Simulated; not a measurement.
The system is TlBi2.

```xyz
3
Lattice="5.7087 0.0000 0.0000 -2.8543 4.9438 0.0000 0.0000 0.0000 3.3938" Properties=species:S:1:pos:R:3 pbc="T T T"
Bi    0.0000    3.2959    1.6969
Bi    2.8543    1.6479    1.6969
Tl    0.0000    0.0000    0.0000
```

The cell is a database's computed one.

* Program: an electronic-structure code
* Task: relaxation of cell and atoms
* Functional: BLYP
* Potentials or basis: built-in PAW
* Cutoff: 420 eV (not typed: the program's choice for these potentials)
* k mesh: 6 × 6 × 8
* Occupations: fermi-dirac, width 0.05 eV
* Spin: no spin polarisation

At the start: volume 31.93 Å³/atom.

**Question.** How do energy, volume and symmetry change on relaxing?

**Answer.** It ends after 5 steps and the volume is 35.70 Å³/atom (+11.8 %); space group P6/mmm (No. 191, to 0.05 Å).

Step by step:
```tsv
step	energy change (eV)	largest force (eV/Å)	volume (Å³)
1	0.0000	0.0000	95.78
2	-0.1369	0.0000	107.40
3	-0.1380	0.0000	107.19
4	-0.1383	0.0000	107.10
5	-0.1404	0.0000	107.10
```

Final structure:
```
Bi Tl
1.0
     5.95111    0.00000    0.00000
    -2.97556    5.15381    0.00000
     0.00000    0.00000    3.49199
Bi Tl
2 1
Direct
  0.33333 0.66667 0.50000
  0.66667 0.33333 0.50000
  0.00000 0.00000 0.00000
```

Caveat: the plane-wave basis is chosen anew once the cell has moved, so the energies of steps on either side of that aren't comparable; the PAW data sets come from PBE, with cores solved anew for the run's functional, which leaves a small shift of forces and pressure.

Timing: the BLYP cell relaxation behind this (3 atoms in its input) took 11 s (wall time) on 2 threads of Intel Xeon Platinum 8175M (Skylake/Cascade Lake), with a peak memory of 0.47 GiB. The command was `dft run input.yaml --threads 2 --pin off --max-ram 5632MiB --backend cpu --events-out ev --progress --plain --runs-dir out`. The host was shared, so the time is rough. The program was a development build.
